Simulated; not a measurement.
**TaF3: response to strain**

TaF3 is deformed so: equal xx and yy strain of +2 %. What stress and forces result, by LAPW, PAW and all-electron datasets made for the crystal?

Program: an electronic-structure code. Level of theory: DFT LDA, scalar-relativistic. These are calculated values, not measurements.

### 1 The structure to begin with

It takes space group Pm-3m (No. 221, cubic). The conventional cell has a = 3.901 Å, b = 3.901 Å, c = 3.901 Å, α = 90.00°, β = 90.00°, γ = 90.00°. Ta (site symmetry m-3m) is surrounded by 6 F at 1.95 Å. F (site symmetry 4/mmm) has 2 Ta at 1.95 Å in its first shell of neighbours.

Coordinates:

```cif
data_structure
_symmetry_space_group_name_H-M 'P 1'
_symmetry_Int_Tables_number 1
_cell_length_a 3.9012
_cell_length_b 3.9012
_cell_length_c 3.9012
_cell_angle_alpha 90.000
_cell_angle_beta 90.000
_cell_angle_gamma 90.000
_cell_volume 59.37
loop_
_atom_site_label
_atom_site_type_symbol
_atom_site_fract_x
_atom_site_fract_y
_atom_site_fract_z
_atom_site_occupancy
Ta1 Ta 0.00000 0.00000 0.00000 1
F1 F 0.50000 0.00000 0.00000 1
F2 F 0.00000 0.50000 0.00000 1
F3 F 0.00000 0.00000 0.50000 1
```

Atoms are numbered in the order of the input: Ta1, F2, F3, F4.

### 2 After the deformation

Space group Pm-3m before, P4/mmm after.

### 3 Full-potential LAPW

input.yaml reads:

```yaml
crystal:
  lattice:
    - [3.979224, 0.0, 0.0]
    - [0.0, 3.979224, 0.0]
    - [0.0, 0.0, 3.9012]
  atoms:
    - { symbol: Ta, position: [0.0, 0.0, 0.0] }
    - { symbol: F, position: [0.5, 0.0, 0.0] }
    - { symbol: F, position: [0.0, 0.5, 0.0] }
    - { symbol: F, position: [0.0, 0.0, 0.5] }
kpoints:
  mp_grid: { grid: [7, 7, 7] }
  band_path:
    path:
      - [0.0, 0.0, 0.0]
      - [0.0, 0.5, 0.0]
      - [0.5, 0.5, 0.0]
      - [0.0, 0.0, 0.0]
      - [0.0, 0.0, 0.5]
      - [0.0, 0.5, 0.5]
      - [0.5, 0.5, 0.5]
      - [0.0, 0.0, 0.5]
      - [0.0, 0.5, 0.0]
    npoints: 5
scf:
  occupations: { method: fermi_dirac, width: 0.03 }
hamiltonian:
  xc: lda
  pseudopotentials: { kind: all_electron, lapw: { basis_error: 0.001 } }
output:
  forces: true
  stress: true
  eigenvalues: true
```

Command:

```sh
$ dft run input.yaml --threads 1 --pin off --max-ram 4096MiB --backend cpu --events-out ev --progress --plain --runs-dir out
```

### 4 PAW with frozen cores

input.yaml reads:

```yaml
crystal:
  lattice:
    - [3.979224, 0.0, 0.0]
    - [0.0, 3.979224, 0.0]
    - [0.0, 0.0, 3.9012]
  atoms:
    - { symbol: Ta, position: [0.0, 0.0, 0.0] }
    - { symbol: F, position: [0.5, 0.0, 0.0] }
    - { symbol: F, position: [0.0, 0.5, 0.0] }
    - { symbol: F, position: [0.0, 0.0, 0.5] }
kpoints:
  mp_grid: { grid: [7, 7, 7] }
scf:
  occupations: { method: fermi_dirac, width: 0.03 }
hamiltonian:
  xc: lda
  pseudopotentials: { kind: paw }
output:
  forces: true
  stress: true
  eigenvalues: true
  efg: { contact_densities: true }
```

### 5 Datasets made for this crystal

input.yaml, as its differences from that of step 4:

```diff
@@ -16,3 +16,3 @@
   xc: lda
-  pseudopotentials: { kind: paw }
+  pseudopotentials: { kind: all_electron, datasets: crystal }
 output:
```

(Steps that only read results are left out.)

Before running it: what results should come out? Wanted: pressure; largest shear or deviatoric stress.

As calculated:

```
                                 quantity                                           value
                                 pressure  LAPW 8.78, PAW 8.80, crystal datasets 8.78 GPa
largest shear or deviatoric stress (LAPW)                                        4.75 GPa
```

The largest part of the stress beyond the pressure is 4.75 GPa in size, in the zz component; the atoms are carried along and not relaxed. No run of the undeformed cell stands beside it, so pressure and stress hold what the given cell had before the change, as far as its symmetry allows. PAW: stress within 0.05 GPa of LAPW. Crystal datasets: stress within 0.01 GPa of LAPW. Spin-orbit coupling is left out, though the cell holds Ta; in elements this heavy it can shift bands and gaps by tenths of an eV.

Timing: 3 timed runs behind this (inputs of 4 atoms) took 2.6 to 41 s of wall time each, on one thread of Intel Xeon 6975P-C (Granite Rapids). The hosts were shared, so the times are rough. The program was a development build.
